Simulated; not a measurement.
**K under changes of volume**

One of the cells (78.519 Å³/atom); the others are scaled copies at fixed shape and fractional positions:

```
K
1.0
    -2.69756    2.69756    2.69756
     2.69756   -2.69756    2.69756
     2.69756    2.69756   -2.69756
K
1
Direct
  0.00000 0.00000 0.00000
```

| Property | Result |
| --- | --- |
| Program | unnamed code |
| Functional | r2SCAN |
| Potentials or basis | all-electron LAPW, scalar-relativistic |
| Cutoff | 52 eV (chosen from the basis error) |
| Basis error allowed | 0.001 eV/atom |
| k mesh | 7 × 7 × 7 |
| Occupations | fermi-dirac, width 0.05 eV |
| Spin | no spin polarisation |

```tsv
volume (Å³/atom)	energy over the lowest point (meV/atom)	pressure (GPa)
73.807	0.88	0.1
75.378	?	?
76.948	0.00	0.0
78.519	0.60	-0.1
80.089	1.83	-0.1
81.659	3.59	-0.2
83.230	5.86	-0.3
```

Task: What does the run at 75.378 Å³/atom give?

Result: Energy over the lowest point 0.07 meV/atom; pressure 0.0 GPa.

Worked out: A Birch-Murnaghan fit of order 3 (a polynomial in V^(-2/3)) to the other rows has its minimum at 76.31 Å³/atom with B0 = V·E''(V) = 3.5 GPa and B' = 4.0. It gives 0.06 meV/atom at 75.378 Å³/atom, against the run's 0.07, and -dE/dV = 0.0 GPa, against 0.0.

Energies are extrapolated to zero smearing.

Run times: 7 timed runs behind this (r2SCAN single point) needed 1.4 to 1.5 s of wall time each (median 1.5 s), on one thread of Arm Neoverse V1. Launch command: `dft run input.yaml --threads 1 --pin off --max-ram 3072MiB --backend cpu --events-out ev --progress --plain --runs-dir out`. The hosts were shared with other jobs. The program was a development build.
